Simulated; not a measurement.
AlRh under changes of volume

One of the cells (13.196 Å³/atom); the others are scaled copies at fixed shape and fractional positions:

```xyz
2
Lattice="2.9773 0.0000 0.0000 0.0000 2.9773 0.0000 0.0000 0.0000 2.9773" Properties=species:S:1:pos:R:3 pbc="T T T"
Rh    1.4887    1.4887    1.4887
Al    0.0000    0.0000    0.0000
```

The cell comes from a database or a generator and needn't be the stable form of this composition.

| Property | Result |
| --- | --- |
| Program | unnamed code |
| Functional | PBE0 |
| Potentials or basis | built-in PAW |
| Cutoff | 420 eV (not typed: the program's choice for these potentials) |
| k mesh | 4 × 4 × 4 |
| Occupations | fermi-dirac, width 0.05 eV |
| Spin | no spin polarisation |

```tsv
volume (Å³/atom)	energy over the lowest point (meV/atom)	pressure (GPa)
12.404	32.32	15.4
12.668	11.79	9.7
12.932	0.00	4.7
13.196	0.75	1.1
13.460	2.03	-2.9
13.724	?	?
13.988	23.34	-9.9
```

Problem. What does the run at 13.724 Å³/atom give?

Solution. Energy over the lowest point 9.76 meV/atom; pressure -6.6 GPa.

The energies don't lie on one smooth curve, so no fit is given. The run at 12.404 Å³/atom lies farthest off, from a change of basis, grid or state.

Energies are extrapolated to zero smearing.

Caveats: all runs use coarse meshes; the PAW data sets come from PBE, with cores solved anew for the run's functional, which leaves a small shift of forces and pressure; the thresholds are loose for stress.

Timing: 7 timed runs behind this (PBE0 single point; inputs of 2 atoms) took 34 to 45 s of wall time each (median 39 s), on 2 threads of Intel Xeon at 2.5 GHz (Skylake/Cascade Lake). Launch command: `dft run input.yaml --threads 2 --pin off --max-ram 5632MiB --backend cpu --events-out ev --progress --plain --runs-dir out`. The hosts were shared with other jobs. The program was a development build.
